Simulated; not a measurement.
**Calculated ¹¹⁹Sn Mössbauer parameters for InSn2Br5**

Cell: a computed structure from the Materials Project (it need not be an observed phase), atoms as given.

Space group I4/mcm (No. 140); a = 8.3977, c = 14.6189 Å.

```
site  Wyckoff  site symmetry       x       y       z
  In       4a            422  0.0000  0.0000  0.2500
  Sn       8h           m.2m  0.3217  0.1783  0.0000
 Br7      16l            ..m  0.8367  0.3367  0.3630
Br13       4c          4/m..  0.0000  0.0000  0.0000
```

One atom of each set is listed; the run and its k-mesh use a cell of 16 atoms with edges of 9.42, 9.42, 9.42 Å.

Level of theory: DFT, PBE, plane waves and PAW, scalar-relativistic, 420 eV cutoff, Γ-centred 5×5×5 k-points, Fermi–Dirac smearing 0.02 eV.

Isomer shifts (against SnO₂) follow from the electron density at the nucleus, δ = α(ρ − ρ₀), with α = 0.099 mm s⁻¹ a₀³ and ρ₀ = 183191.44 a₀⁻³ from a line fitted to 8 measured compounds at this level of theory (rms miss 0.12 mm/s). ΔE_Q = ½eQV_zz(1 + η²/3)^½ with Q = -0.132 b for the 23.9 keV state.

**Question.** Give the isomer shift and quadrupole splitting of each Sn site.

**Answer.** 

| site | atoms | first shell | ρ − ρ₀ (a₀⁻³) | δ (mm/s) | ΔE_Q (mm/s) | η |
| --- | --- | --- | --- | --- | --- | --- |
| Sn | 4 | 8 Br at 2.75–3.50 Å | 39.4 | 3.89 | -1.13 | 0.57 |

The shift of Sn is typical of Sn(II), and the large splitting points to a stereochemically active lone pair.

Without spin–orbit coupling (the program notes it for Sn) the gradients can shift by some per cent, and by up to a factor of two, as the program warns. Shifts outside the range of the fitted compounds (-0.5 to 3.2 mm/s for Sn) are extrapolations.

The run took 94 s of wall time (94 s of CPU time) and 1.1 GiB at its peak, on 1 thread of Arm Neoverse V1 (aarch64; 8 cores open to the job, memory cap 2.5 GiB, no GPU), a shared host with a load of 0.6 a core.
